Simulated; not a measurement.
**Relaxing HfI₄**

The calculation used an electronic-structure code, DFT PBE, scalar-relativistic, plane waves, PAW. Cutoff 420 eV, Γ-centred k mesh, Gaussian smearing, no spin polarisation in the final step.

The start is a database structure of HfI₄, space group C2/c (No. 15).

```
Hf I
1.0
     6.09187   -6.07422    0.00000
     6.09187    6.07422    0.00000
    -5.74235    0.00000   11.74378
Hf I
4 16
Direct
  0.21291 0.93922 0.62421
  0.93922 0.21291 0.12421
  0.78709 0.06078 0.37579
  0.06078 0.78709 0.87579
  0.17175 0.94802 0.11738
  0.71559 0.95102 0.13374
  0.04898 0.28441 0.36626
  0.18104 0.42404 0.13737
  0.57596 0.81896 0.36263
  0.28441 0.04898 0.86626
  0.58981 0.30479 0.38944
  0.05198 0.82825 0.38262
  0.81896 0.57596 0.86263
  0.42404 0.18104 0.63737
  0.30479 0.58981 0.88944
  0.69521 0.41019 0.11056
  0.82825 0.05198 0.88262
  0.41019 0.69521 0.61056
  0.94802 0.17175 0.61738
  0.95102 0.71559 0.63374
```

Steps on the 4×4×4 mesh (20 atoms). 7 of 13 steps are shown, and the free energy counts from the last. Trial steps that were taken back and renewals of the plane-wave basis can be among the rows.

```csv
step,ΔF (meV/atom),V (Å³/atom),P (GPa),largest force component (eV/Å)
1,9.0,43.46,0.76,0.135
2,2.6,46.80,0.04,0.067
3,1.8,48.53,0.02,0.070
4,2.6,49.05,-0.10,0.187
5,1.2,48.68,0.10,0.021
6,0.8,50.14,-0.01,0.013
13,0.0,50.22,0.01,0.002
```

A final relaxation ran on a 4×4×4 mesh. The relaxed crystal, C2/c (No. 15):

```
Hf I
1.0
     6.50279   -6.51851    0.00000
     6.50279    6.51851    0.00000
    -5.85576    0.00000   11.84763
Hf I
4 16
Direct
  0.20026 0.94206 0.62439
  0.94206 0.20026 0.12439
  0.79974 0.05794 0.37561
  0.05794 0.79974 0.87561
  0.16281 0.95429 0.11577
  0.73550 0.95159 0.13501
  0.04841 0.26450 0.36499
  0.16813 0.40367 0.14005
  0.59633 0.83187 0.35995
  0.26450 0.04841 0.86499
  0.61945 0.29037 0.39149
  0.04571 0.83719 0.38423
  0.83187 0.59633 0.85995
  0.40367 0.16813 0.64005
  0.29037 0.61945 0.89149
  0.70963 0.38055 0.10851
  0.83719 0.04571 0.88423
  0.38055 0.70963 0.60851
  0.95429 0.16281 0.61577
  0.95159 0.73550 0.63501
```

```
Volume per atom          : 50.2 Å³
Density                  : 4.5 g/cm³
Energy over the elements : -0.914 eV/atom
Gap on the 4×4×4 mesh    : 2.38 eV
```

Formation energies are uncorrected and refer to the elements' standard structures at the same level.

The final run used a 4×4×4 mesh on its 20-atom cell and 0.02 eV smearing. No dispersion correction is applied, so the spacing between layers, chains or molecules is poorly fixed, and with it the volume and density. Spin–orbit coupling is left out.

Symmetry constrained the relaxation, so the result can be a saddle point.

Cost: 3 runs of about 110 core-minutes in all, on Intel Xeon Platinum 8375C (Ice Lake) (shared hosts).